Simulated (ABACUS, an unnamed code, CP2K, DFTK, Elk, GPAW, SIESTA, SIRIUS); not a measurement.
Cost and result for the bulk modulus of MgO

```cif
data_structure
_symmetry_space_group_name_H-M 'Fm-3m'
_symmetry_Int_Tables_number 225
_cell_length_a 4.1940
_cell_length_b 4.1940
_cell_length_c 4.1940
_cell_angle_alpha 90.000
_cell_angle_beta 90.000
_cell_angle_gamma 90.000
_cell_volume 73.77
loop_
_atom_site_label
_atom_site_type_symbol
_atom_site_symmetry_multiplicity
_atom_site_Wyckoff_symbol
_atom_site_fract_x
_atom_site_fract_y
_atom_site_fract_z
_atom_site_occupancy
Mg1 Mg 4 a 0.00000 0.00000 0.00000 1
O1 O 4 b 0.50000 0.00000 0.00000 1
```

The cell is a database's computed one, not the measured one.

| rung | level | program and potentials | cutoff (eV) | k mesh | smearing | core time | chip | bulk modulus (GPa) | notes |
| --- | --- | --- | --- | --- | --- | --- | --- | --- | --- |
| LDA | LDA | unnamed code, all-electron LAPW, scalar-relativistic | - | 11 × 11 × 11 | tetrahedron | 28 s | Intel Xeon Platinum 8375C Ice Lake | 172.2 | - |
| GGA | PBE | ABACUS, GBRV ultrasoft 1.5 PBE, plane waves | 544 | 9 × 9 × 9 | fermi-dirac 0.05 | - | AMD EPYC 9R14 Zen 4 | 149.2 | fit through 4 volumes |
| GGA | PBE | GPAW, GPAW PAW data sets (gpaw-data 1.2.1) | 800 | 11 × 11 × 11 | fermi-dirac 0.05 | - | Arm Neoverse V1 | 150.4 | - |
| GGA | PBE | ABACUS, PseudoDojo NC SR 0.4.1 PBE standard, plane waves | 1143 | 11 × 11 × 11 | fermi-dirac 0.05 | - | Intel Xeon Platinum 8488C Sapphire Rapids | 149.0 | - |
| GGA | PBEsol | DFTK, PseudoDojo SR PBEsol 0.4.1 standard (PBEsol) | 1143 | 7 × 7 × 7 | fermi-dirac 0.05 | - | Intel Xeon 6975P-C Granite Rapids | 157.4 | coarse mesh |
| GGA | PBEsol | SIESTA, files PseudoDojo sr-pbesol-0.4.1-standard, DZP (energy shift 0.003 Ry; two zetas on semicore shells) | - | 11 × 11 × 11 | fermi-dirac 0.05 | - | Arm Neoverse V2 | 152.3 | atomic basis |
| meta-GGA | r2SCAN | CP2K, POTENTIAL_UZH Mg GTH-SCAN-q10, O GTH-SCAN-q6; TZVP-MOLOPT-SCAN-GTH basis | - | 11 × 11 × 11 | fermi-dirac 0.05 | - | AMD EPYC 9R45 Zen 5 | 169.1 | atomic basis |
| LDA | LDA | DFTK, PseudoDojo SR LDA 0.4.1 standard (LDA) | 1143 | 7 × 7 × 7 | fermi-dirac 0.05 | - | Intel Xeon Platinum 8259CL Skylake/Cascade Lake | 172.4 | coarse mesh |
| GGA | PBEsol | SIRIUS, all-electron FP-LAPW, apw+lo standard | - | 11 × 11 × 11 | fermi-dirac 0.05 | - | Arm Neoverse V1 | 157.8 | - |
| LDA | LDA | Elk, all-electron APW+lo, large basis | - | 11 × 11 × 11 | fermi-dirac 0.05 | - | Arm Neoverse N1 | 172.2 | - |

Times are single runs on shared hosts, so they are rough; meshes, cutoffs and the tasks' sizes weigh on the time. Task: equation of state. All rows: no spin polarisation. Smearing widths are in eV. Meshes differ between rows, which moves values too. Meshes are those of the run's cell of 2 atoms unless a note names another. Runs on faulty files, with rough fits or with known faults for this quantity aren't shown. No row holds spin-orbit coupling.

By rung: LDA 172.2; GGA 149.0 to 157.8; LDA on coarse meshes 172.4; GGA on coarse meshes 157.4; GGA in atomic bases 152.3; meta-GGA in atomic bases 169.1 (GPa).
